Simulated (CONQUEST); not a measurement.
# TePd under changes of volume

One of the cells (21.171 Å³/atom); the others are scaled copies at fixed shape and fractional positions:

```xyz
8
Lattice="4.1521 0.0000 0.0000 0.0000 5.6719 0.0000 0.0000 0.0000 7.1916" Properties=species:S:1:pos:R:3 pbc="T T T"
Te    0.0000    4.2539    2.3972
Te    2.0760    4.2539    5.9930
Te    0.0000    1.4180    4.7944
Te    2.0760    1.4180    1.1986
Pd    0.0000    2.8359    0.0000
Pd    2.0760    2.8359    3.5958
Pd    0.0000    0.0000    0.0000
Pd    2.0760    0.0000    3.5958
```

| Property | Result |
| --- | --- |
| Program | CONQUEST 1.3 |
| Functional | PBEsol |
| Potentials or basis | PseudoDojo NC PBEsol, DZP, grid of 40 × 60 × 72 points |
| k mesh | 7 × 5 × 4 |
| Occupations | fermi-dirac, width 0.05 eV |
| Spin | no spin polarisation |

```tsv
volume (Å³/atom)	energy over the lowest point (meV/atom)	pressure (GPa)	largest force (eV/Å)
19.900	48.62	10.9	0.014
20.324	24.66	7.4	0.013
20.747	9.32	4.4	0.015
21.171	?	?	?
21.594	0.00	-0.7	0.015
22.018	4.72	-2.8	0.014
22.441	14.36	-4.5	0.013
```

Task: What does the run at 21.171 Å³/atom give?

Result: Energy over the lowest point 1.29 meV/atom; pressure 1.8 GPa; largest force 0.009 eV/Å.

Worked out: A Birch-Murnaghan fit of order 3 (a polynomial in V^(-2/3)) to the other rows has its minimum at 21.47 Å³/atom with B0 = V·E''(V) = 116 GPa and B' = 5.3 at fixed shape and positions, which overstates the stiffness. It gives 1.36 meV/atom at 21.171 Å³/atom, against the run's 1.29, and -dE/dV = 1.7 GPa, against 1.8.

Energies are extrapolated to zero smearing.

Caveats: the basis of atomic orbitals isn't converged, which shifts pressures, moduli and gaps.

Timing: 7 timed runs behind this (PBEsol equation of state) needed 86 s to 2 min of wall time each (median 94 s), on one thread of Intel Xeon 6975P-C (Granite Rapids). Launch command: `OMP_NUM_THREADS=1 Conquest`. The hosts were shared with other jobs, which can slow a run.
